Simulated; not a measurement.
# Mg3Sb2 (P-3m1): notebook

The runs below take Mg3Sb2 through relaxation of cell and atoms, with PBEsol, r2SCAN.

Everything below comes from runs of the program. Logs are shortened: lines on timing, memory, paths and dates and some standing lists are left out, and cuts for length are marked.

## (1) The structure

Symmetry: P-3m1, No. 164, trigonal system. Conventional cell: a = 4.582 Å, b = 4.582 Å, c = 7.244 Å, α = 90.00°, β = 90.00°, γ = 120.00°. Around Sb (site symmetry 3m) lie 7 Mg at 2.82 to 3.15 Å. Mg (site symmetry -3m) has 6 Sb at 3.15 Å as nearest neighbours. Mg (site symmetry 3m) is surrounded by 4 Sb at 2.82 to 2.86 Å.

## (2) Relaxation of cell and atoms, PBEsol

The input, input.yaml:

```yaml
crystal:
  lattice:
    - [4.582, 0.0, 0.0]
    - [-2.291, 3.9681284001, 0.0]
    - [0.0, 0.0, 7.244]
  atoms:
    - { symbol: Sb, position: [0.6666666667, 0.3333333333, 0.765] }
    - { symbol: Sb, position: [0.3333333333, 0.6666666667, 0.235] }
    - { symbol: Mg, position: [0.0, 0.0, 0.0] }
    - { symbol: Mg, position: [0.6666666667, 0.3333333333, 0.37] }
    - { symbol: Mg, position: [0.3333333333, 0.6666666667, 0.63] }
hamiltonian:
  xc: pbesol
  pseudopotentials: { kind: paw }
kpoints:
  mp_grid: { grid: [7, 7, 4] }
scf:
  occupations: { method: fermi_dirac, width: 0.05 }
output:
  forces: true
  stress: true
  eigenvalues: true
  write_density: true
  write_potential: true
  elf: true
  volumetric_format: npy
relax:
  f_tol: 0.01
  max_steps: 40
  cell: { stress_tol: 0.05 }
```

Potentials or basis: built-in PAW.

Command:

```bash
$ dft run input.yaml --threads 2 --pin off --max-ram 5632MiB --backend cpu --events-out ev --progress --plain --runs-dir out
```

The program printed:

```text
Warning: RAYON_NUM_THREADS=2 ignored (pool sized by the plan → 2); use --threads N
Engine: dft, x86_64-unknown-linux-gnu
Pseudopotentials: kind: paw
Pseudopotential: Sb, paw, valence charge 15, recommended cutoff 420 eV (normal), Sb.paw
Pseudopotential: Mg, paw, valence charge 10, recommended cutoff 420 eV (normal), Mg.paw
Functional definition: PBEsol
  exchange = pbesol_x
  correlation = pbesol_c
Crystal: 5 atoms, lattice volume = 131.710 Å³
Basis set: ecut = 420 eV, 2599 PW (Γ), exchange–correlation on 64×64×100 points (8 copies of the dense FFT grid, shifted against one another)
Bands: 36, of which v1, the nominal top of the filled ones, is band 30 counted from 1 (29 counted from 0)
Symmetry: 12 space group operations
Space group: P-3m1 (ITA 164), of the structure as read, at distance tolerance 5.1e-5 Å
k-points: 28 of 196
Non-local potential: Sb, projectors of the file, l = 0: 2, l = 1: 2, l = 2: 2, l = 3: 2
Non-local potential: Mg, projectors of the file, l = 0: 3, l = 1: 2, l = 2: 1
PAW form: soft (Blöchl's): semilocal exchange-correlation on the pseudo side does not see the compensation charge
PAW frozen core: Sb, regenerated for the run's functional, and the local potential with it (the file was generated under x = pbe(κ = 0.804, μ = 0.2195149727645171), c = pbe(β = 0.06672455060314922))
PAW frozen core: Mg, regenerated for the run's functional, and the local potential with it (the file was generated under x = pbe(κ = 0.804, μ = 0.2195149727645171), c = pbe(β = 0.06672455060314922))
PAW one-centre angular grid: Sb, 590 points (default); XC on 64 Gauss nodes
PAW one-centre angular grid: Mg, 110 points (default); XC on 64 Gauss nodes
Initial density: superposition of atomic densities (neutral atoms: chi_scale 0, normalization atom), corrected by the library's trained network
Initial wavefunctions: pseudopotential atomic-orbital guess
Functional: x = pbesol(κ = 0.804, μ = 0.12345679012345678), c = pbesol(β = 0.046)
SCF iter   1: F=—  HF=-18554.193596 eV  |F-HF|=—  |Δ(HF+E_count)|=         —  Δρ=3.29e-3  dr2=1.69e-2  ethr=1.77e-3  ⟨swp⟩=8.6  Hψ=4676  notcnv=0  defer=1
preconditioner: auto → Resta (q_TF=auto, 2.393 Å⁻¹)  ε∞=4.3  [insulator: Δε(μ)=0.323 eV  Ē_g=7.157 eV  σ=0.050 eV  W_gap=0.89  n_scr=34 (ndim 8)  ℏωp=12.9 eV  f_vac=0.023  D(μ)=0.04/eV (n_scr^D=0)  ε∞_Penn≈4.3]
SCF iter   2: F=—  HF=-18554.189228 eV  |F-HF|=—  |Δ(HF+E_count)|=   4.37e-3  Δρ=1.72e-3  dr2=5.27e-3  ethr=2.81e-5  ⟨swp⟩=2.3  Hψ=1780  notcnv=0  defer=1
SCF iter   3: F=—  HF=-18554.188551 eV  |F-HF|=—  |Δ(HF+E_count)|=   6.78e-4  Δρ=3.92e-4  dr2=3.68e-4  ethr=8.78e-6  ⟨swp⟩=2.5  Hψ=1532  notcnv=0  defer=1
SCF iter   4: F=—  HF=-18554.188573 eV  |F-HF|=—  |Δ(HF+E_count)|=   2.25e-5  Δρ=1.38e-4  dr2=4.86e-5  ethr=6.14e-7  ⟨swp⟩=2.8  Hψ=1470  notcnv=0  defer=1
SCF iter   5: F=—  HF=-18554.188560 eV  |F-HF|=—  |Δ(HF+E_count)|=   1.27e-5  Δρ=4.33e-5  dr2=4.67e-6  ethr=8.09e-8  ⟨swp⟩=2.0  Hψ=1462  notcnv=0  defer=1
SCF iter   6: F=—  HF=-18554.188562 eV  |F-HF|=—  |Δ(HF+E_count)|=   2.04e-6  Δρ=1.24e-5  dr2=2.73e-7  ethr=7.79e-9  ⟨swp⟩=2.2  Hψ=1404  notcnv=0  defer=1
SCF iter   7: F=-18554.188563 eV  HF=-18554.188563 eV  |F-HF|=5.29e-9  |Δ(HF+E_count)|=   1.27e-7  Δρ=3.75e-6  dr2=2.96e-8  ethr=1.67e-10  ⟨swp⟩=13.6  Hψ=7737  notcnv=0
SCF 1 converged in 7 iterations: F = -18554.188563 eV  dr2 = 2.96e-8
relax step   1: F+E_penalty+E_count = -18554.18856251 eV  Δ(F+E_penalty+E_count) = +0.000e0 eV  max|allowed force component| = 4.507e-1 eV/Å  Δτ_max = 0.0000 Å  P = -0.503 GPa  Ω = 131.710 Å³  (7 SCF iters, dr2 threshold 1.00e-7 eV, accepted)
Crystal: 5 atoms, lattice volume = 128.455 Å³
Basis set: ecut = 420 eV, 2489 PW (Γ), exchange–correlation on 64×64×100 points (8 copies of the dense FFT grid, shifted against one another)
Initial density: handed on by an earlier stage of this run
Initial wavefunctions: those handed on with the density
iter 1 solved again at ethr=4.23e-5 eV; its pass at ethr=3.10e-3 eV (dr2=2.54e-2 eV) is discarded
SCF iter   1: F=—  HF=-18554.219087 eV  |F-HF|=—  |Δ(HF+E_count)|=         —  Δρ=4.81e-3  dr2=2.56e-2  ethr=4.23e-5  ⟨swp⟩=1.9  Hψ=5774  notcnv=0
preconditioner: auto → Resta (q_TF=auto, 2.403 Å⁻¹)  ε∞=4.3  [insulator: Δε(μ)=0.194 eV  Ē_g=7.190 eV  σ=0.050 eV  W_gap=0.68  n_scr=34 (ndim 8)  ℏωp=13.1 eV  f_vac=0.023  D(μ)=0.29/eV (n_scr^D=0)  ε∞_Penn≈4.3]
SCF iter   2: F=—  HF=-18554.212869 eV  |F-HF|=—  |Δ(HF+E_count)|=   6.22e-3  Δρ=2.61e-3  dr2=7.47e-3  ethr=4.23e-5  ⟨swp⟩=2.1  Hψ=1176  notcnv=0
SCF iter   3: F=—  HF=-18554.211173 eV  |F-HF|=—  |Δ(HF+E_count)|=   1.70e-3  Δρ=2.82e-4  dr2=1.08e-4  ethr=1.24e-5  ⟨swp⟩=2.0  Hψ=1582  notcnv=0
SCF iter   4: F=—  HF=-18554.211138 eV  |F-HF|=—  |Δ(HF+E_count)|=   3.50e-5  Δρ=8.17e-5  dr2=1.40e-5  ethr=1.80e-7  ⟨swp⟩=2.0  Hψ=1512  notcnv=0
SCF iter   5: F=—  HF=-18554.211138 eV  |F-HF|=—  |Δ(HF+E_count)|=   1.52e-7  Δρ=3.11e-5  dr2=1.69e-6  ethr=2.34e-8  ⟨swp⟩=2.0  Hψ=1512  notcnv=0
SCF iter   6: F=-18554.211138 eV  HF=-18554.211138 eV  |F-HF|=6.45e-8  |Δ(HF+E_count)|=   1.29e-7  Δρ=8.48e-6  dr2=1.96e-7  ethr=8.33e-10  ⟨swp⟩=11.8  Hψ=8052  notcnv=0
SCF 2 converged in 6 iterations: F = -18554.211138 eV  dr2 = 1.96e-7
relax step   2: F+E_penalty+E_count = -18554.21113772 eV  Δ(F+E_penalty+E_count) = -2.258e-2 eV  max|allowed force component| = 3.425e-1 eV/Å  Δτ_max = 0.1376 Å  P = -0.146 GPa  Ω = 128.455 Å³  energy of the carried Pulay correction = +3.253e-4 eV  (6 SCF iters, dr2 threshold 5.00e-7 eV, accepted)
Crystal: 5 atoms, lattice volume = 129.243 Å³
Basis set: ecut = 420 eV, 2537 PW (Γ), exchange–correlation on 64×64×100 points (8 copies of the dense FFT grid, shifted against one another)
iter 1 solved again at ethr=6.84e-6 eV; its pass at ethr=3.10e-3 eV (dr2=4.10e-3 eV) is discarded
SCF iter   1: F=—  HF=-18554.232711 eV  |F-HF|=—  |Δ(HF+E_count)|=         —  Δρ=1.96e-3  dr2=4.11e-3  ethr=6.84e-6  ⟨swp⟩=2.3  Hψ=5448  notcnv=0
preconditioner: auto → Resta (q_TF=auto, 2.401 Å⁻¹)  ε∞=4.3  [insulator: Δε(μ)=0.210 eV  Ē_g=7.208 eV  σ=0.050 eV  W_gap=0.71  n_scr=34 (ndim 8)  ℏωp=13.1 eV  f_vac=0.019  D(μ)=0.10/eV (n_scr^D=0)  ε∞_Penn≈4.3]
SCF iter   2: F=—  HF=-18554.231792 eV  |F-HF|=—  |Δ(HF+E_count)|=   9.19e-4  Δρ=1.07e-3  dr2=1.19e-3  ethr=6.84e-6  ⟨swp⟩=1.0  Hψ=1009  notcnv=0
SCF iter   3: F=—  HF=-18554.231487 eV  |F-HF|=—  |Δ(HF+E_count)|=   3.04e-4  Δρ=7.93e-5  dr2=1.66e-5  ethr=1.98e-6  ⟨swp⟩=2.0  Hψ=1304  notcnv=0
SCF iter   4: F=—  HF=-18554.231469 eV  |F-HF|=—  |Δ(HF+E_count)|=   1.81e-5  Δρ=3.63e-5  dr2=3.37e-6  ethr=2.77e-8  ⟨swp⟩=2.1  Hψ=1520  notcnv=0
SCF iter   5: F=-18554.231469 eV  HF=-18554.231470 eV  |F-HF|=6.41e-8  |Δ(HF+E_count)|=   1.88e-7  Δρ=8.99e-6  dr2=2.74e-7  ethr=8.33e-10  ⟨swp⟩=9.4  Hψ=7942  notcnv=0
SCF 3 converged in 5 iterations: F = -18554.231469 eV  dr2 = 2.74e-7
relax step   3: F+E_penalty+E_count = -18554.23146945 eV  Δ(F+E_penalty+E_count) = -2.033e-2 eV  max|allowed force component| = 2.017e-2 eV/Å  Δτ_max = 0.0565 Å  P = -0.185 GPa  Ω = 129.243 Å³  energy of the carried Pulay correction = +2.458e-4 eV  (5 SCF iters, dr2 threshold 5.00e-7 eV, accepted)
Crystal: 5 atoms, lattice volume = 128.885 Å³
Basis set: ecut = 420 eV, 2513 PW (Γ), exchange–correlation on 64×64×100 points (8 copies of the dense FFT grid, shifted against one another)
iter 1 solved again at ethr=6.25e-8 eV; its pass at ethr=3.10e-3 eV (dr2=3.75e-5 eV) is discarded
SCF iter   1: F=—  HF=-18554.231834 eV  |F-HF|=—  |Δ(HF+E_count)|=         —  Δρ=1.22e-4  dr2=3.36e-5  ethr=6.25e-8  ⟨swp⟩=3.0  Hψ=5365  notcnv=0
preconditioner: auto → Resta (q_TF=auto, 2.402 Å⁻¹)  ε∞=4.3  [insulator: Δε(μ)=0.201 eV  Ē_g=7.217 eV  σ=0.050 eV  W_gap=0.69  n_scr=34 (ndim 8)  ℏωp=13.1 eV  f_vac=0.020  D(μ)=0.11/eV (n_scr^D=0)  ε∞_Penn≈4.3]
SCF iter   2: F=—  HF=-18554.231812 eV  |F-HF|=—  |Δ(HF+E_count)|=   2.22e-5  Δρ=6.81e-5  dr2=7.60e-6  ethr=5.61e-8  ⟨swp⟩=2.0  Hψ=1092  notcnv=0
SCF iter   3: F=—  HF=-18554.231811 eV  |F-HF|=—  |Δ(HF+E_count)|=   7.38e-7  Δρ=1.85e-5  dr2=8.69e-7  ethr=1.27e-8  ⟨swp⟩=2.0  Hψ=1110  notcnv=0
SCF iter   4: F=-18554.231811 eV  HF=-18554.231811 eV  |F-HF|=5.27e-9  |Δ(HF+E_count)|=   3.90e-8  Δρ=5.07e-6  dr2=6.75e-8  ethr=1.52e-10  ⟨swp⟩=8.1  Hψ=6935  notcnv=0
SCF 4 converged in 4 iterations: F = -18554.231811 eV  dr2 = 6.75e-8
relax step   4: F+E_penalty+E_count = -18554.23181142 eV  Δ(F+E_penalty+E_count) = -3.420e-4 eV  max|allowed force component| = 1.998e-3 eV/Å  Δτ_max = 0.0022 Å  P = -0.043 GPa  Ω = 128.885 Å³  energy of the carried Pulay correction = +2.819e-4 eV  (4 SCF iters, dr2 threshold 9.12e-8 eV, accepted)
Basis set: ecut = 420 eV, 2513 PW (Γ), exchange–correlation on 64×64×96 points (8 copies of the dense FFT grid, shifted against one another)
Initial wavefunctions: pseudopotential atomic-orbital guess (no wavefunctions were taken with the density)
iter 1 solved again at ethr=2.09e-7 eV; its pass at ethr=3.10e-3 eV (dr2=1.25e-4 eV) is discarded
SCF iter   1: F=—  HF=-18554.231537 eV  |F-HF|=—  |Δ(HF+E_count)|=         —  Δρ=1.71e-5  dr2=1.29e-7  ethr=2.09e-7  ⟨swp⟩=3.1  Hψ=7233  notcnv=0
preconditioner: auto → Resta (q_TF=auto, 2.402 Å⁻¹)  ε∞=4.3  [insulator: Δε(μ)=0.201 eV  Ē_g=7.218 eV  σ=0.050 eV  W_gap=0.68  n_scr=34 (ndim 8)  ℏωp=13.1 eV  f_vac=0.020  D(μ)=0.11/eV (n_scr^D=0)  ε∞_Penn≈4.3]
SCF iter   2: F=—  HF=-18554.231507 eV  |F-HF|=—  |Δ(HF+E_count)|=   3.03e-5  Δρ=7.99e-6  dr2=3.68e-8  ethr=2.15e-10  ⟨swp⟩=3.1  Hψ=2143  notcnv=0
SCF iter   3: F=—  HF=-18554.231507 eV  |F-HF|=—  |Δ(HF+E_count)|=   2.95e-8  Δρ=2.42e-6  dr2=1.05e-8  ethr=6.14e-11  ⟨swp⟩=2.0  Hψ=1195  notcnv=0
SCF iter   4: F=—  HF=-18554.231507 eV  |F-HF|=—  |Δ(HF+E_count)|=   4.39e-9  Δρ=7.86e-7  dr2=1.12e-9  ethr=1.75e-11  ⟨swp⟩=2.0  Hψ=1169  notcnv=0
SCF iter   5: F=-18554.231507 eV  HF=-18554.231507 eV  |F-HF|=3.64e-12  |Δ(HF+E_count)|=  7.06e-10  Δρ=1.72e-7  dr2=2.93e-11  ethr=1.00e-12  ⟨swp⟩=5.7  Hψ=5414  notcnv=0
SCF 5 converged in 5 iterations: F = -18554.231507 eV  dr2 = 2.93e-11
relax step   5: F+E_penalty+E_count = -18554.23150667 eV  Δ(F+E_penalty+E_count) = +3.048e-4 eV  max|allowed force component| = 1.958e-3 eV/Å  Δτ_max = 0.0000 Å  P = -0.042 GPa  Ω = 128.885 Å³  stress off target by 4.23e-2 GPa  SCF on the basis re-selected at this cell (its energy is not comparable with the rows above)  (5 SCF iters)
basis re-selected at this cell: Δ(F+E_penalty+E_count) = +3.048e-4 eV, ΔP = +0.001 GPa vs the last step (what re-selecting the basis moved, of the pressure what is left beyond the Pulay correction that the steps carried, after the strain that the cell walked since its last selection, with what the two solves' SCF thresholds leave and, on support functions, any second-order correction that the steps lacked; it is no measure of the basis error at this ecutwfc). The dense FFT grid was sized anew with the basis: this SCF ran on 32×32×48 points, the steps before it on 32×32×50, so part of this shift can come from that change (see relax.cell in the input reference). This SCF's stress stands 4.23e-2 GPa from its target on what of the cell is left free (relax.cell.stress_tol is 5.00e-2 GPa) and its largest allowed force component is 1.96e-3 eV/Å (relax.f_tol is 1.00e-2 eV/Å): within both
SCF converged after 5 iterations
Free energy (F): -18554.231507 eV
Harris-Foulkes:  -18554.231507 eV  (|F-HF|=3.64e-12)
Internal energy: -18554.230439 eV  (E = F + TS)
E sigma→0 (E₀):  -18554.230973 eV
Entropy (-TS):   -0.001067 eV (-0.213 meV/atom)
Fermi energy:    7.508771 eV
--- Per-component energies (eV) ---
  E_band       = -1418.557203
  E_kinetic    = 644.556117
  E_local      = -8261.583074  (includes V_loc(G=0)·N_el)
  E_nonlocal   = 1018.818417
  E_hartree    = 3280.733417
  E_xc         = -361.416311
  E_vxc        = -305.565033  (∫ρ·V_xc dr)
  E_paw        = -9847.002176  (= ΣΔE_a)
  E_vpaw       = -1076.250514  (= ΣTr[D̂ρ^β])
  E_aug_tail   = -0.000010  (compensation charges beyond the density's cutoff)
  E_ewald      = -5029.177120
  E_core_change = 0.840301  (= ΣΔE_core)
  E_smearing   = -0.001067  (= −TS)
  E_closure    = -0.000000  (closes the sum)
  Σ components = -18554.231507   (vs F -18554.231507, Δ=0.00e0)
--- Forces (eV/Å), atoms counted from 1 ---
  atom   1  Sb    -0.00000000     0.00000000    -0.00046849
  atom   2  Sb     0.00000000    -0.00000000     0.00046849
  atom   3  Mg     0.00000000    -0.00000000     0.00000000
  atom   4  Mg     0.00000000    -0.00000000    -0.00195790
  atom   5  Mg     0.00000000     0.00000000     0.00195790
  max |Σ_I F_I| component: 2.31e-17 eV/Å
--- Stress (GPa, compression-positive) ---
       -0.042268       0.000000      -0.000000
        0.000000      -0.042268      -0.000000
       -0.000000      -0.000000      -0.040863
  P = ⅓ Tr σ = -0.0418 GPa (-0.418 kbar)
--- Band table (eV; the first three rows and the last of 28) ---
  k-point 0: bands = ["-69.1096", "-68.4871", "-68.4860", "-36.0529", "-36.0458", "-36.0458", "-35.4327", "-35.4327", "-35.4302", "-35.4270", "-35.4270", "-35.4243", "-20.7791", "-20.7791", "-20.7790", "-20.7790", "-20.7729", "-20.7726", "-20.7584", "-20.7584", "-20.7549", "-20.7549", "-3.0014", "-1.7001", "2.4326", "6.2939", "6.2939", "7.0165", "7.0165", "7.4588", "8.5428", "8.6101", "10.4651", "10.4651", "11.2747", "11.5177"]
  k-point 1: bands = ["-69.1096", "-68.4871", "-68.4860", "-36.0529", "-36.0458", "-36.0458", "-35.4327", "-35.4327", "-35.4302", "-35.4270", "-35.4270", "-35.4243", "-20.7794", "-20.7794", "-20.7787", "-20.7787", "-20.7729", "-20.7726", "-20.7584", "-20.7584", "-20.7549", "-20.7549", "-2.8706", "-1.9608", "2.9954", "6.0833", "6.3929", "6.3929", "6.9075", "6.9075", "8.7740", "9.3463", "10.2320", "10.2320", "11.2445", "11.2633"]
  k-point 2: bands = ["-69.1096", "-68.4871", "-68.4860", "-36.0529", "-36.0458", "-36.0458", "-35.4327", "-35.4327", "-35.4302", "-35.4270", "-35.4270", "-35.4243", "-20.7795", "-20.7795", "-20.7785", "-20.7785", "-20.7729", "-20.7726", "-20.7585", "-20.7585", "-20.7549", "-20.7549", "-2.6005", "-2.3453", "4.3375", "4.3758", "6.6371", "6.6371", "6.6511", "6.6511", "9.1421", "9.2926", "10.1135", "10.1135", "10.9554", "10.9554"]
  k-point 27: bands = ["-69.1096", "-68.4866", "-68.4864", "-36.0529", "-36.0460", "-36.0459", "-35.4336", "-35.4330", "-35.4325", "-35.4263", "-35.4246", "-35.4243", "-20.7800", "-20.7793", "-20.7789", "-20.7777", "-20.7714", "-20.7712", "-20.7574", "-20.7563", "-20.7558", "-20.7545", "-1.5887", "-1.5360", "2.9344", "3.0015", "3.6992", "4.2440", "6.3409", "6.3907", "9.1230", "9.2346", "10.1494", "10.2244", "11.6842", "11.9487"]
--- Relaxed structure (4 steps of the walk, 4 accepted, 1 SCFs on fresh bases) ---
  F+E_penalty+E_count = -18554.23150667 eV   max|allowed force component| = 1.958e-3 eV/Å   (the final SCF, on the basis selected at the relaxed cell)
  cell:  # Å, volume = 128.8847 Å³
    - [4.554130876661248, 7.400218410828996e-33, -9.117147322107151e-18]
    - [-2.277065438330624, 3.9439930313477376, 4.55857366105358e-18]
    - [-1.4413927368328146e-17, -2.193659244120367e-33, 7.175624907797757]
  atoms:
    - { symbol: Sb, position: [0.6666666666666666, 0.3333333333333333, 0.775888200219044] }
    - { symbol: Sb, position: [0.3333333333333333, 0.6666666666666666, 0.22411179978095608] }
    - { symbol: Mg, position: [1.9147817926689816e-34, -3.316556310589051e-35, 0.0] }
    - { symbol: Mg, position: [0.6666666666666666, 0.3333333333333333, 0.36725082658976094] }
    - { symbol: Mg, position: [0.3333333333333333, 0.6666666666666666, 0.6327491734102392] }
```

It took 34 s on 2 threads of Intel Xeon at 2.50GHz (Skylake/Cascade Lake), shared host; peak memory 0.48 GiB.

What came out:

```yaml
Free_energy: -18554.2315 eV
Relaxed_volume: 25.78 Å³/atom
Relaxed_cell: a = 4.554 Å, b = 4.554 Å, c = 7.176 Å, α = 90.00°, β = 90.00°, γ = 120.00°
Space_group_after_relaxing_to_0.05_Å: P-3m1 (No. 164)
Energy_gained_by_relaxing: 8.6 meV/atom
Ionic_steps: 5
Pressure_after_relaxing: 0.0 GPa
Band_gap_on_the_k_mesh: 0.20 eV, indirect (least direct gap 1.08 eV)
```

Step by step:
| step | energy change (eV) | largest force (eV/Å) | volume (Å³) |
| --- | --- | --- | --- |
| 1 | 0.0000 | 0.4507 | 131.71 |
| 2 | -0.0226 | 0.3425 | 128.46 |
| 3 | -0.0429 | 0.0202 | 129.24 |
| 4 | -0.0432 | 0.0020 | 128.88 |
| 5 | -0.0429 | 0.0020 | 128.88 |

Final structure:
```
Sb Mg
1.0
     4.55413    0.00000    0.00000
    -2.27707    3.94399    0.00000
     0.00000    0.00000    7.17562
Sb Mg
2 3
Direct
  0.66667 0.33333 0.77589
  0.33333 0.66667 0.22411
  0.00000 0.00000 0.00000
  0.66667 0.33333 0.36725
  0.33333 0.66667 0.63275
```

Caveat: odd divisions of the mesh miss points on the zone boundary, where band edges often lie, so the gap on the mesh can be too wide; the plane-wave basis is chosen anew once the cell has moved, so the energies of steps on either side of that aren't comparable; spin-orbit coupling is left out, which moves the levels of the heavy elements; the PAW data sets come from PBE, with cores solved anew for the run's functional, which leaves a small shift of forces and pressure.

## (3) Relaxation of cell and atoms, r2SCAN

Changes to input.yaml since step 2:

```diff
@@ -12,3 +12,3 @@
 hamiltonian:
-  xc: pbesol
+  xc: r2scan
   pseudopotentials: { kind: paw }
```

Potentials or basis: built-in PAW.

Command:

```bash
$ dft run input.yaml --threads 2 --pin off --max-ram 5632MiB --backend cpu --events-out ev --progress --plain --runs-dir out
```

It took 64 s on 2 threads of Intel Xeon at 2.50GHz (Skylake/Cascade Lake), shared host; peak memory 0.8 GiB.

The run converged. Its results:

```
Free energy                            : -18779.9486 eV
Relaxed volume                         : 26.20 Å³/atom
Relaxed cell                           : a = 4.569 Å, b = 4.569 Å, c = 7.245 Å, α = 90.00°, β = 90.00°, γ = 120.00°
Space group after relaxing (to 0.05 Å) : P-3m1 (No. 164)
Energy gained by relaxing              : 4.1 meV/atom
Ionic steps                            : 5
Pressure after relaxing                : 0.0 GPa
Largest force after relaxing           : 0.006 eV/Å
Band gap on the k mesh                 : 0.70 eV, indirect (least direct gap 1.80 eV)
```

Forces on the atoms (eV/Å):
```
Sb   0.000  0.000 -0.001
Sb   0.000  0.000  0.001
Mg   0.000  0.000  0.000
Mg   0.000  0.000 -0.006
Mg   0.000  0.000  0.006
```

The path:
| step | energy change (eV) | largest force (eV/Å) | volume (Å³) |
| --- | --- | --- | --- |
| 1 | 0.0000 | 0.3393 | 131.71 |
| 2 | -0.0032 | 0.3290 | 130.84 |
| 3 | -0.0202 | 0.0232 | 131.14 |
| 4 | -0.0204 | 0.0065 | 130.98 |
| 5 | -0.0203 | 0.0064 | 130.98 |

Final structure:
```xyz
5
Lattice="4.5689 0.0000 0.0000 -2.2844 3.9567 0.0000 0.0000 0.0000 7.2452" Properties=species:S:1:pos:R:3 pbc="T T T"
Sb    2.2844    1.3189    5.5882
Sb    0.0000    2.6378    1.6570
Mg    0.0000    0.0000    0.0000
Mg    2.2844    1.3189    2.6560
Mg    0.0000    2.6378    4.5892
```

Levels at points of the mesh, in eV from the valence-band top:
```
            k point  band 26  band 27  band 28  band 29  band 30  band 31  band 32  band 33  band 34  band 35
 (0.00, 0.00, 0.00)    -1.14    -1.14    -0.41    -0.41     0.00     1.80     1.81     3.45     3.45     4.29
(0.00, 0.00, -0.50)    -2.99    -0.83    -0.83    -0.75    -0.75     2.31     2.49     3.10     3.10     3.95
```

Caveat: odd divisions of the mesh miss points on the zone boundary, where band edges often lie, so the gap on the mesh can be too wide; the plane-wave basis is chosen anew once the cell has moved, so the energies of steps on either side of that aren't comparable; spin-orbit coupling is left out, which moves the levels of the heavy elements; the PAW data sets come from PBE, with cores solved anew for the run's functional, which leaves a small shift of forces and pressure. A k mesh can miss the band edges.
